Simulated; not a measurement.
This script for the orbital character of the bands of GaN, space group Fm-3m with the DFT code, driven from Python holds a mistake.

Script `fatbands_gan.py`:
```python
"""Orbital character of the bands of GaN."""

from pathlib import Path
import logging
import sys

import dft
import pandas as pd

logging.basicConfig(stream=sys.stdout, format="%(name)s: %(message)s")
log = logging.getLogger("gan")
log.setLevel(logging.INFO)

FUNCTIONAL = "pbesol"
MESH = (7, 7, 7)
MIXING_BETA = 1.5
MAX_ITERATIONS = 85


def main() -> None:
    lattice = dft.Lattice.of(
        (0.0, 2.13524, 2.13524),
        (2.13524, 0.0, 2.13524),
        (2.13524, 2.13524, 0.0),
    )
    sites = [
        ("Ga", (0.0, 0.0, 0.0)),
        ("N", (0.5, 0.5, 0.5)),
    ]
    cell = dft.Crystal(lattice=lattice)
    for symbol, position in sites:
        cell = cell.atom(symbol, position)

    points = {"K": (0.375, 0.375, 0.75), "G": (0.0, 0.0, 0.0), "L": (0.5, 0.5, 0.5), "W": (0.5, 0.25, 0.75), "X": (0.5, 0.0, 0.5)}
    base = cell.calculation()
    base = base.functional(FUNCTIONAL)
    base = base.basis(31 * dft.Ry)
    base = base.kpoints(mesh=MESH)
    base = base.occupations(dft.OccupationsMethod.FIXED)
    base = base.mixing("anderson", beta=MIXING_BETA, ndim=1)
    base = base.scf(max_iterations=MAX_ITERATIONS)
    base = base.band_structure(list(points.values()), intervals=1)
    base = base.fat_bands()
    planned = base.session().plan(threads=1)
    facts = planned.describe()
    print("plan:", facts["n_bands"], "bands,", len(facts["kpoints_frac"]), "k-points, plane waves", facts["n_pw_range"], "grid", facts["fft_dense"])
    result = planned.execute()
    report = result.report
    file = Path(result.write_results("results")) / "fatbands.tsv"
    names = file.read_text().splitlines()[0].lstrip("# ").split("\t")
    table = pd.read_csv(file, sep="\t", comment="#", names=names)
    near = table[table.e_minus_ef.abs() < 4]
    for ik, label in enumerate(points):
        print(label)
        for _, row in near[near.ik == ik].iterrows():
            main = row[names[4:]].astype(float).nlargest(2)
            log.info(f"   band {int(row.band):3d} {row.e_minus_ef:7.3f} eV  " + ", ".join(f"{k} {v:.2f}" for k, v in main.items()))


if __name__ == "__main__":
    main()
```

Output of `python fatbands_gan.py`:
```text
Traceback (most recent call last):
  File "fatbands_gan.py", line 61, in <module>
    main()
    ~~~~^^
  File "fatbands_gan.py", line 44, in main
    planned = base.session().plan(threads=1)
              ~~~~~~~~~~~~^^
  ...
dft.RefusalError: invalid value for `scf.mixing.beta`: must be finite and in (0, 1]; got 1.5
```
(Library frames cut from the traceback.)

Find the fault and give the corrected script.

The fault: the mixing step is too large. The correction:

```diff
--- before
+++ after
@@ -15,3 +15,2 @@
 MESH = (7, 7, 7)
-MIXING_BETA = 1.5
 MAX_ITERATIONS = 85
@@ -39,3 +38,2 @@
     base = base.occupations(dft.OccupationsMethod.FIXED)
-    base = base.mixing("anderson", beta=MIXING_BETA, ndim=1)
     base = base.scf(max_iterations=MAX_ITERATIONS)
```

The mended script runs so:

`python fatbands_gan.py` gives:
```text
plan: 13 bands, 20 k-points, plane waves [368, 393] grid [24, 24, 24]
K
gan:    band   8  -2.030 eV  n1_l1_2P 0.79, ga0_l1_4P 0.19
gan:    band   9   2.961 eV  ga0_l0_4S 0.54, ga0_l1_4P 0.20
G
gan:    band   6  -0.447 eV  n1_l1_2P 0.93, ga0_l1_4P 0.06
gan:    band   7  -0.447 eV  n1_l1_2P 0.93, ga0_l1_4P 0.06
gan:    band   8  -0.447 eV  n1_l1_2P 0.93, ga0_l1_4P 0.06
gan:    band   9   1.910 eV  n1_l0_2S 0.56, ga0_l0_4S 0.44
L
gan:    band   7  -0.135 eV  n1_l1_2P 0.95, ga0_l2_3D 0.03
gan:    band   8  -0.135 eV  n1_l1_2P 0.95, ga0_l2_3D 0.03
W
X
gan:    band   7  -2.924 eV  n1_l1_2P 0.77, ga0_l1_4P 0.23
gan:    band   8  -2.924 eV  n1_l1_2P 0.77, ga0_l1_4P 0.23
gan:    band   9   0.365 eV  ga0_l0_4S 0.88, n1_l0_2S 0.11
```

With fixed filling the reported Fermi level is the top filled level among the k-points of the SCF. This is a high-temperature or high-pressure form, not the ambient phase. This cell is a computed structure, which may not be the phase found in nature. Levels are Kohn-Sham eigenvalues on this mesh, without spin-orbit coupling. Energies are less the Fermi level and bands count from 0. Only the largest channels are printed, equivalent atoms hold more, and in degenerate sets the split between sites is arbitrary; shells that the potentials lack have no channel. Run time: 1.5 s on 1 thread of Arm Neoverse V1 (shared host), peak memory 0.36 GiB.

(Lines on the test bed's own set-up are left out of the output.)
